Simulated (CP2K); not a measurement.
**Mg2Ge: equation of state with LDA**

The system is Mg2Ge.

```
CELL_PARAMETERS angstrom
4.50993 0.00000 0.00000
2.25496 3.90571 0.00000
2.25496 1.30190 3.68234
ATOMIC_POSITIONS crystal
Ge 0.00000 0.00000 0.00000
Mg 0.75000 0.75000 0.75000
Mg 0.25000 0.25000 0.25000
```

| Property | Result |
| --- | --- |
| Program | CP2K 2026.2 |
| Task | equation of state |
| Functional | LDA |
| Potentials or basis | GTH_POTENTIALS Ge GTH-PADE-q4, Mg GTH-PADE-q10; TZVP-MOLOPT-PBE-GTH basis |
| Density cutoff | 19048 eV |
| k mesh | 7 × 7 × 7 |
| Occupations | fermi-dirac, width 0.1 eV |
| Spin | no spin polarisation |

```
Equilibrium volume                      : 21.11 Å³/atom
Bulk modulus                            : 52 GPa
Pressure derivative of the bulk modulus : 3.6 (rough: it moves with the points fitted)
```

Energy against volume, from the lowest point:
| volume (Å³/atom) | energy (meV/atom) |
| --- | --- |
| 20.324 | 4.99 |
| 20.756 | 1.00 |
| 21.188 | 0.00 |
| 21.621 | 1.85 |
| 22.053 | 6.32 |
| 22.486 | 13.11 |
| 22.918 | 21.97 |

All runs of the series together: 7.7 min on 1 thread of Intel(R) Xeon(R) Platinum 8259CL CPU @ 2.50GHz (Skylake/Cascade Lake), on a shared host.

Caveat: the basis of atomic orbitals isn't converged, which shifts pressures, moduli and gaps. LDA usually gives volumes a few per cent too small.
